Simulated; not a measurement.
## SrC2: the effect of functional

Crystal: SrC2.

```
Sr C
1.0
    -2.05715    2.05715    3.38300
     2.05715   -2.05715    3.38300
     2.05715    2.05715   -3.38300
Sr C
1 2
Direct
  0.00000 0.00000 0.00000
  0.58800 0.58800 0.00000
  0.41200 0.41200 0.00000
```

Alike in all runs:

* Program: an electronic-structure code
* Task: band structure
* Potentials or basis: built-in PAW
* Cutoff: 420 eV (not typed: the program's choice for these potentials)
* k mesh: 9 × 9 × 9
* Occupations: fermi-dirac, width 0.05 eV
* Spin: no spin polarisation

| functional | gap on the mesh (eV) | pressure (GPa) | largest force (eV/Å) |
| --- | --- | --- | --- |
| LDA | 1.82 | 2.5 | 6.01 |
| PBE | ? | ? | ? |
| PBEsol | 1.85 | 5.0 | 6.62 |

What does the run with functional PBE give?

gap on the mesh 1.97 eV; pressure 7.0 GPa; largest force 6.55 eV/Å.

Caveats: the k mesh misses the band edges, so the gap on the mesh is wider than the one along the path; forces of over 1 eV/Å show positions far from the minimum, so gaps and moduli don't describe the material at rest; the PAW data sets come from PBE, with cores solved anew for the run's functional, which leaves a small shift of forces and pressure (some runs).

Wall times with 3 atoms in the input: PBEsol band structure, 4 s on 2 threads of Arm Neoverse V1; PBE band structure, 4 s on 2 threads of Arm Neoverse V1; LDA band structure, 9.1 s on one thread of Intel Xeon at 2.3 GHz. Each time covers all that its run computed. The hosts were shared, and the program was a development build.
